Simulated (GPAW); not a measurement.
Write an ASE script for GPAW 26.7.0 that does the following.

```yaml
Task: equation of state
Functional: PBE
Dispersion: D3
Potentials_or_basis: GPAW PAW data sets (gpaw-data 1.2.1)
Cutoff: 600 eV
Basis: pw
k_mesh: 10 × 10 × 10
Occupations: fermi-dirac, width 0.05 eV
Spin: collinear spin, ferromagnetic start
Starting_moments: "[2.0] μB"
Maxiter: 150
Eos_scales: "[0.94, 0.96, 0.98, 1.0, 1.02, 1.04, 1.06]"
```

The system is V.

```
V
1.0
    -1.51435    1.51435    1.51435
     1.51435   -1.51435    1.51435
     1.51435    1.51435   -1.51435
V
1
Direct
  0.00000 0.00000 0.00000
```

These files were run (other wordings do the same):

run.py

```python
from ase.calculators.mixing import SumCalculator
from ase.eos import EquationOfState
from ase.io import Trajectory
from ase.spacegroup import crystal
from ase.units import GPa
from dftd3.ase import DFTD3
from gpaw import GPAW, PW

# V 2a
atoms = crystal(['V'],
                basis=[[0.0, 0.0, 0.0]],
                spacegroup=229, setting=1,  # Im-3m
                cellpar=[3.0287, 3.0287, 3.0287, 90.0, 90.0, 90.0],
                primitive_cell=True)
atoms.set_initial_magnetic_moments([2.0])

traj = Trajectory('eos.traj', 'w')
volumes, energies = [], []
for x in [0.94, 0.96, 0.98, 1.0, 1.02, 1.04, 1.06]:
    a = atoms.copy()
    a.set_cell(atoms.cell * x**(1 / 3), scale_atoms=True)
    calc = GPAW(mode=PW(600),
                xc='PBE',
                kpts={'size': (10, 10, 10), 'gamma': True},
                occupations={'name': 'fermi-dirac', 'width': 0.05},
                nbands=15,
                convergence={'density': 1e-05, 'energy': 1e-05},
                maxiter=150,
                txt=f'eos-{x:.2f}.txt')
    a.calc = SumCalculator([calc, DFTD3(method='pbe', damping='d3zero')])
    energies.append(a.get_potential_energy())
    volumes.append(a.get_volume())
    p = -a.get_stress()[:3].mean() / GPa
    calc.write(f'eos-{x:.2f}.gpw')
    traj.write(a)
    print(f'{x:.2f} {volumes[-1]:10.4f} A^3 {energies[-1]:14.6f} eV {p:9.3f} GPa', flush=True)

v0, e0, B = EquationOfState(volumes, energies, eos='birchmurnaghan').fit()
print(f'V0 = {v0:.4f} A^3, E0 = {e0:.6f} eV, B0 = {B / GPa:.2f} GPa')
```

Potentials or basis: GPAW PAW data sets (gpaw-data 1.2.1), pw.

Launch:

```bash
$ OMP_NUM_THREADS=1 python run.py
```

It gave:

| Item | Value |
| --- | --- |
| Equilibrium volume | 13.09 Å³/atom (rough: see the caveat) |
| Bulk modulus | 204 GPa (rough) |

Caveat: the minimum lies near or beyond the end of the volumes run.

Wall time 110 s on 1 thread of Intel(R) Xeon(R) Platinum 8488C (Sapphire Rapids) (shared host), peak memory 0.23 GiB.
